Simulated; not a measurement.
NaTaO3: the gap against volume

NaTaO3, Pm-3m, a = 3.977 Å. The structure is a COD entry; whether it is the stable form wasn't checked. The program: PBE, PAW, 420 eV, Γ-centred 8×8×8 mesh on 5 atoms, Gaussian smearing 0.02 eV; no spin polarisation. Symmetry fixes shape and atoms, so the cell is only scaled; x = ln(V/V0) with V0 = 12.579 Å³/atom. The gap is read at the mesh points alone.

```
      x gap y (eV)
-0.1278       2.639
-0.0943       2.560
-0.0619       2.480
-0.0305       2.403
 0.0000       2.325
 0.0296       2.250
 0.0583       2.175
 0.0953           ?
```

Problem. Fit a straight line to the other rows, give the volume deformation potential of the gap and its pressure coefficient, and predict the missing gap. B0 = 193.9 GPa.

Solution. Means x = -0.03237, y = 2.4046; Σ(Δx)² = 0.02693, ΣΔxΔy = -0.06720; the slope is their ratio. y = 2.3238 − 2.4955 x. The slope is the deformation potential a = dE_g/d ln V = -2.50 eV, and dE_g/dP = −a/B0 = 12.9 meV/GPa. At x = 0.0953 the fit asked for gives 2.086 eV. The run gave 2.077 eV, so the fit is 0.009 eV too high, 1.6 % of the span of the series, against an rms of 0.002 eV on the fitted rows. The row lies outside the fitted range. With a term in x² added, a fit to the same known rows predicts 2.077 eV, so most of the miss is curvature that the known rows already hold.

Spin-orbit coupling is left out, which matters for the bands of heavy elements. Semilocal functionals give gaps under the measured ones; changes of the gap mostly carry over better.

Symmetry holds off the tilts and polar distortions that many cubic perovskites undergo.

Cost: 8 runs of about 0.82 core-minutes in all, on Arm Neoverse V1 (shared hosts).